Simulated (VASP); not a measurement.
SiRu, 2 atoms in the cell. It takes space group Cmmm (No. 65, orthorhombic). The conventional cell has a = 3.892 Å, b = 4.356 Å, c = 2.916 Å, α = 90.00°, β = 90.00°, γ = 90.00°. Si (site symmetry mmm) has 8 Ru at 2.43 to 2.62 Å as nearest neighbours. Ru (site symmetry mmm) has 8 Si at 2.43 to 2.62 Å as nearest neighbours. The cell comes from a database or a generator and needn't be the stable form of this composition. The cell isn't the ideal one: strain +0.1125 x Voigt [0, 0, 0, 0, 1, 0], atoms carried along.

```yaml
Program: VASP 6.6.1
Task: single point
Functional: LDA
Potentials_or_basis: VASP PAW LDA potentials, release 64 (Si, Ru_pv)
Cutoff: 520 eV
k_mesh: 16 × 16 × 16
Occupations: gaussian, width 0.15 eV
Spin: no spin polarisation
Dipole_correction: no
Further_INCAR_settings: ALGO = Fast; EDIFF = 1e-07; NBANDS = 16
```

Potentials or basis: VASP PAW LDA potentials, release 64 (Si, Ru_pv).

Launch:

```console
$ cat potpaw_LDA.64/Si/POTCAR potpaw_LDA.64/Ru_pv/POTCAR > POTCAR
$ mpirun -np 1 vasp_std > vasp.out
```

Hardware: 1 thread of Intel(R) Xeon(R) Platinum 8488C (Sapphire Rapids), on a shared host.

Q: Estimate the wall time of this run.

A: Wall time 110 s on 1 thread of Intel(R) Xeon(R) Platinum 8488C (Sapphire Rapids), on a shared host, peak memory 0.34 GiB. Counts: scf iterations 15, k points 657.
